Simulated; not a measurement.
Set up this calculation, as the native input.

```yaml
Task: single point
Functional: LDA
Potentials_or_basis: built-in PAW
Cutoff: "420 eV (not typed: the program's choice for these potentials)"
k_mesh: 7 × 7 × 5
Occupations: fermi-dirac, width 0.05 eV
Spin: collinear spin, antiferromagnetic start
Starting_moments: "[0.0, 0.0, 2.0, -2.0] μB"
Hubbard_terms: Co d U = 2 eV, Hf d U = 2 eV
Hubbard_projectors: ortho-atomic (the default)
Double_counting: fll (the default)
```

Crystal: HfCo.

```
CELL_PARAMETERS angstrom
1.58300 -4.69880 0.00000
1.58300 4.69880 0.00000
0.00000 0.00000 4.18000
ATOMIC_POSITIONS crystal
Hf 0.14052 0.85948 0.25000
Hf 0.85948 0.14052 0.75000
Co 0.41517 0.58483 0.25000
Co 0.58483 0.41517 0.75000
```

The cell comes from a database or a generator and needn't be the stable form of this composition.

These files were run (other wordings do the same):

input.yaml

```yaml
crystal:
  lattice:
    - [1.58300207, -4.69879556, 0.0]
    - [1.58300207, 4.69879556, 0.0]
    - [0.0, 0.0, 4.17999741]
  atoms:
    - { symbol: Hf, position: [0.14051806, 0.85948194, 0.25] }
    - { symbol: Hf, position: [0.85948194, 0.14051806, 0.75] }
    - { symbol: Co, position: [0.41517246, 0.58482754, 0.25], spin: 2.0 }
    - { symbol: Co, position: [0.58482754, 0.41517246, 0.75], spin: -2.0 }
hamiltonian:
  xc: lda
  pseudopotentials: { kind: paw }
  hubbard:
    sites:
      - { species: Co, l: d, u_eff: 2.0 }
      - { species: Hf, l: d, u_eff: 2.0 }
magnetization:
  spin_polarized: true
kpoints:
  mp_grid: { grid: [7, 7, 5] }
scf:
  occupations: { method: fermi_dirac, width: 0.05 }
output:
  forces: true
  stress: true
  eigenvalues: true
  write_density: true
  write_potential: true
  elf: true
  volumetric_format: npy
```

Potentials or basis: built-in PAW.

Command:

```sh
$ dft run input.yaml --threads 2 --pin off --max-ram 5632MiB --backend cpu --events-out ev --progress --plain --runs-dir out
```

Results of the run:

```yaml
Pressure: -5.9 GPa
Largest_force: 0.087 eV/Å
Band_gap_on_the_k_mesh: none (metal or under the smearing width)
Net_moment: 0.00 μB per cell
Absolute_moment: 0.76 μB per cell
Site_moments: Hf +0.02, -0.02; Co +0.30, -0.30 μB
```

Caveat: the magnetic or orbital state may not be the lowest; the PAW data sets come from PBE, with cores solved anew for the run's functional, which leaves a small shift of forces and pressure; the U is typed as a test and isn't derived for this compound.

It took 3.6 min on 2 threads of Arm Neoverse V1, on a shared host, peak memory 0.99 GiB.
